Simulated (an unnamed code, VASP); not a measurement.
TiNi: VASP beside the unnamed code

```
Ni Ti
1.0
     2.98807    0.00000    0.00000
     0.00000    2.98807    0.00000
     0.00000    0.00000    2.98807
Ni Ti
1 1
Direct
  0.98114 0.00126 0.98664
  0.50187 0.49515 0.50955
```

Change from the starting cell: atoms moved at random, drawn with an rms of 0.05 Å.

Alike in both runs: task single point; functional PBE; k mesh 9 × 9 × 9; occupations fermi-dirac, width 0.05 eV; collinear spin, ferromagnetic start.

|  | VASP | unnamed code |
| --- | --- | --- |
| version | VASP 6.6.1 | unnamed code |
| potentials or method | VASP PAW PBE potentials, release 64 (Ni, Ti_sv) | unnamed-code PAW |
| plane-wave cutoff (eV) | 520 | 420 |
| valence electrons in the cell | 22 | 30 |

VASP gave:

```
gap on the k mesh at the Fermi level (eV)       : none
pressure (GPa)                                  : 4.0
largest component of the traceless stress (GPa) : 0.14
rms of the force components (eV/Å)              : 0.238
net moment per atom (μB)                        : 0.00
```

Q: Estimate the unnamed code's values.

A: gap on the k mesh at the Fermi level (eV): none; pressure (GPa): 4.3; largest component of the traceless stress (GPa): 0.12; rms of the force components (eV/Å): 0.239; net moment per atom (μB): 0.00.

Atom by atom the forces differ by 0.001 eV/Å (rms over components). A gap of «none» marks a metal or a gap that the smearing closes. The two sets of potentials don't hold the same shells in valence.

Caveats: the starting moments weren't kept (unnamed code).

Run times:

- unnamed code: 47 s of wall time on 1 thread of an Intel Xeon at 2.3 GHz, started by `dft run input.yaml --threads 1 --pin off --max-ram 3584MiB --backend cpu --events-out ev --progress --plain --runs-dir out`.

Each run was timed once on a shared host, so it is rough. A run may also have computed things that aren't shown. The unnamed code was a development build.
